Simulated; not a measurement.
# TlCl: a single-point run

The task is a single-point run on TlCl. The structure is shown as the input types it.

The COD entry's cell or inner coordinates are ideal or old and differ from later refinements, so a difference from it is no clean test against experiment.

Program: an electronic-structure code. Level of theory: density functional or hybrid calculation with the settings of its input, plane waves (as first typed). These are calculated values, not measurements.

2 further runs of the same task are left out: 1 that didn't finish, 1 set aside as unsound or not needed.

**1. The starting structure**

Symmetry: Pm-3m, No. 221, cubic system. The conventional cell has a = 3.794 Å, b = 3.794 Å, c = 3.794 Å, α = 90.00°, β = 90.00°, γ = 90.00°. Tl (site symmetry m-3m) has 8 Cl at 3.29 Å as nearest neighbours. Around Cl (site symmetry m-3m) lie 8 Tl at 3.29 Å.

Structure file:

```
Tl Cl
1.0
     3.79363    0.00000    0.00000
     0.00000    3.79363    0.00000
     0.00000    0.00000    3.79363
Tl Cl
1 1
Direct
  0.00000 0.00000 0.00000
  0.50000 0.50000 0.50000
```

**2. Input and run**

Input file input.yaml:

```yaml
crystal:
  lattice:
    - [3.7936346873, 0.0, 0.0]
    - [0.0, 3.7936346873, 0.0]
    - [0.0, 0.0, 3.7936346873]
  atoms:
    - { symbol: Tl, position: [0.0, 0.0, 0.0] }
    - { symbol: Cl, position: [0.5, 0.5, 0.5] }
kpoints:
  mp_grid: { grid: [4, 4, 4] }
hamiltonian:
  xc: pbe
scf:
  occupations: { method: gaussian, width: 1.5 }
  n_extra_bands: 4
output:
  forces: true
  stress: true
  eigenvalues: true
```

Launch:

```bash
dft run input.yaml --threads 4 --pin off --max-ram 3686MiB --backend cpu --events-out ev --progress --plain --runs-dir out
```

**Question.** How will this run end, and is anything wrong with its input?

This run ends as converged. That alone doesn't make the input a sound one.

The suspect setting: scf.occupations.method is gaussian; scf.occupations.width is 1.5. A smearing this wide moves electrons out of filled levels into empty ones.

The test: delete scf.occupations.width (the default then holds) and set scf.occupations.method to fixed.

Cost: of two timed runs behind this (inputs of 2 atoms), the shorter needed 2.7 s of wall time and the longer 3.1 s, on 4 threads of Intel Xeon at 2.5 GHz (Skylake/Cascade Lake). Of these: PBE single point, 2.7 s. The hosts were shared with other jobs. The program was a development build.
